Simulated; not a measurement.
# Straining Bi$_{2}$Pt

All numbers below come from DFT PBEsol, scalar-relativistic, plane waves, PAW. Settings: 420 eV cutoff, 12×12×8 k-mesh, Gaussian smearing of 0.10 eV, no spin polarisation.

The relaxed crystal:

```xyz
3
Lattice="4.0268 0.0000 0.0000 -2.0134 3.4873 0.0000 0.0000 0.0000 5.6056" Properties=species:S:1:pos:R:3 pbc="T T T"
Bi    0.0000    2.3249    1.4917
Bi    2.0134    1.1624    4.1138
Pt    0.0000    0.0000    0.0000
```

Deformation: biaxial strain in the a-b plane, with the length and tilt of c and the atoms relaxed, all within the symmetry that the strain leaves. Energies are extrapolated to zero smearing.

Spin–orbit coupling is left out, which can shift energies with elements as heavy as these.

Task: Give the structure at +3.0 %.

Result:
```xyz
3
Lattice="4.1476 0.0000 0.0000 -2.0738 3.5920 0.0000 0.0000 0.0000 5.3740" Properties=species:S:1:pos:R:3 pbc="T T T"
Bi    0.0000    2.3946    1.3799
Bi    2.0738    1.1973    3.9941
Pt    0.0000    0.0000    0.0000
```
Space group P-3m1 (164), 3.7 meV/atom over the relaxed crystal.

Wall times with 3 atoms in the input, where recorded: PBEsol single point, 11 s; PBEsol cell relaxation (6 runs), 59 to 79 s each. They ran on one thread (processor not recorded). This isn't a like-for-like benchmark. The program was a development build.
